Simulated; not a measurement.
# Calculated gradients around a point defect for CaBr2 with Ba replacing Ca

Defect: Ba replacing Ca, neutral cell, 24 atoms; a supercell of CaBr2 (space group Pnnm) built from a Materials Project structure (computed, not necessarily an observed phase), with the ions relaxed around the defect (PBE).

Space group C2/m (No. 12); a = 19.1807, b = 8.7315, c = 13.3099 Å, β = 133.94°.

| site | Wyckoff | site symmetry | x | y | z |
| --- | --- | --- | --- | --- | --- |
| Ba | 2a | 2/m | 0.0000 | 0.0000 | 0.0000 |
| Ca2 | 2b | 2/m | 0.0000 | 0.5000 | 0.0000 |
| Ca3 | 2d | 2/m | 0.5000 | 0.0000 | 0.5000 |
| Ca4 | 2c | 2/m | 0.0000 | 0.0000 | 0.5000 |
| Ca5 | 4e | -1 | 0.2500 | 0.7500 | 0.0000 |
| Ca7 | 4f | -1 | 0.7500 | 0.7500 | 0.5000 |
| Br9 | 4i | m | 0.1858 | 0.0000 | 0.0537 |
| Br10 | 4i | m | 0.1744 | 0.5000 | 0.0482 |
| Br11 | 4i | m | 0.6778 | 0.0000 | 0.5533 |
| Br12 | 4i | m | 0.1667 | 0.0000 | 0.5316 |
| Br17 | 8j | 1 | 0.0789 | 0.7505 | 0.6975 |
| Br19 | 8j | 1 | 0.5766 | 0.7728 | 0.2085 |

One atom of each set is listed; the run and its k-mesh use a cell of 24 atoms with edges of 10.54, 10.54, 10.54 Å.

Computed with an electronic-structure code: DFT, PBE, plane waves and PAW, scalar-relativistic, 420 eV cutoff, Γ-centred 3×3×3 k-points, Fermi–Dirac smearing 0.01 eV.

V_zz is the principal component of the electric field gradient with the largest magnitude, η = (V_xx − V_yy)/V_zz and C_Q = eQV_zz/h.

Moments used: Q(137Ba) = 236.0 mb; Q(79Br) = 308.7 mb; Q(43Ca) = -40.80 mb.

The last gradient column comes from a run on the pure host: its own cell of 6 atoms at the same lattice, PBE, 5×5×8 k-points, ions relaxed with PBE. Small differences can come from the two k-meshes.

Q: List the sites by distance from the defect with their parameters.

A: The run is not spin-polarised.

```csv
site,atoms alike,distance (Å),V_zz (10²¹ V/m²),η,C_Q (MHz),V_zz (η) in the pure host
Ba,1,0.00,2.96,0.48,16.9,Ca -0.68 (0.45)
Br9,2,3.11,-9.03,0.15,-67.4,-12.09 (0.51)
Br19,4,3.14,10.25,0.72,76.5,-12.09 (0.51)
Ca2,1,4.37,-1.02,0.94,1.00,-0.68 (0.45)
Br11,2,4.75,-11.65,0.56,-87.0,-12.09 (0.51)
Br10,2,5.26,-12.15,0.36,-90.7,-12.09 (0.51)
Ca5,2,5.27,-1.42,0.60,1.40,-0.68 (0.45)
Ca7,2,5.27,0.59,0.74,-0.584,-0.68 (0.45)
Br12,2,5.37,-12.11,0.51,-90.4,-12.09 (0.51)
Br17,4,5.63,-12.21,0.52,-91.1,-12.09 (0.51)
Ca4,1,6.65,-0.65,0.98,0.642,-0.68 (0.45)
Ca3,1,6.91,-0.81,0.53,0.799,-0.68 (0.45)
```

Against the pure host, among the host's own atoms, the gradient tensor moves most on Br9 at 3.11 Å, by 5.52 along its most changed direction (V_zz from -12.09 to -9.03); on Ca3, the farthest listed (6.91 Å), it moves by 0.29. On Br19, Ca2 and Ca7 the largest value lies along another axis than in the host, so the two V_zz can't be compared directly.

The impurity has 6 Br at 3.11–3.14 Å.

The defect repeats with the cell of 24 atoms, so it feels its images. Ca2, Br10, Ca5, Ca7, Ca4 and Ca3 lie about as near to a second image as to the first, so V_zz and η there (zeros too) aren't those beside a lone defect. The relaxation keeps the site symmetry 2/m of the start, so the impurity can't leave its site; a start off the site could end lower. Without spin–orbit coupling (the program notes it for Ba) the gradients can shift by some per cent, and by up to a factor of two, as the program warns. Where η is near 1 the sign of V_zz means little.

Timing: of two timed runs behind this (inputs of 6 to 24 atoms), the shorter needed 1.8 min of wall time and the longer 2.9 min, on one thread of Arm Neoverse N1 or Intel Xeon Platinum 8488C (Sapphire Rapids). Launch command: `dft run input.yaml --threads 1 --pin off --max-ram 3072MiB --backend cpu --events-out ev --progress --plain --runs-dir out`. The machines were shared, and the program was a development build.
